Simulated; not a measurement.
# Sr2AlPd2: field gradients at two levels of theory

Cell: an entry of the Crystallography Open Database (COD), ions relaxed with PBE at fixed cell.

Space group Fdd2 (No. 43); a = 10.4145, b = 15.5824, c = 6.0437 Å.

```
site  Wyckoff  site symmetry       x       y       z
  Sr      16b              1  0.6673  0.5494  0.5230
  Al       8a            ..2  0.0000  0.0000  0.0003
  Pd      16b              1  0.1615  0.6221  0.5302
```

One atom of each set is listed; the run and its k-mesh use a cell of 10 atoms with edges of 8.36, 6.02, 9.37 Å.

First run. The numbers come from a DFT calculation (PBE, plane waves and PAW, scalar-relativistic, 420 eV cutoff, Γ-centred 7×7×7 k-points, Fermi–Dirac smearing 0.05 eV).

| site | V_zz (10²¹ V/m²) | η |
| --- | --- | --- |
| Sr | -6.61 | 0.85 |
| Al | -2.07 | 0.38 |
| Pd | -8.10 | 0.59 |

Second run. The same atoms and settings, except that spin–orbit coupling is included (fully relativistic PAW files).

**Question.** What does the second run give?

**Answer.** 

```
site   V_zz     η  change of V_zz
  Sr  -6.62  0.85           -0.01
  Al  -2.08  0.38           -0.01
  Pd  -8.08  0.59           +0.02
```

No V_zz moves by more than 0.02.

The run finds no gap above 0.1 eV (a metal, or nearly one), so the gradients can move by 10 % or more with the k-mesh. With these PAW files V_zz is typically within 2 to 3 % of all-electron values, but misses above 10 % occur on Pd.

Time and hardware: of two timed runs behind this (inputs of 10 atoms), the shorter took 4 min of wall time and the longer 29 min, on one thread of Arm Neoverse V1. Launch command: `dft run input.yaml --threads 1 --pin off --max-ram 3072MiB --backend cpu --events-out ev --progress --plain --runs-dir out`. The hosts were shared with other jobs. The program was a development build.
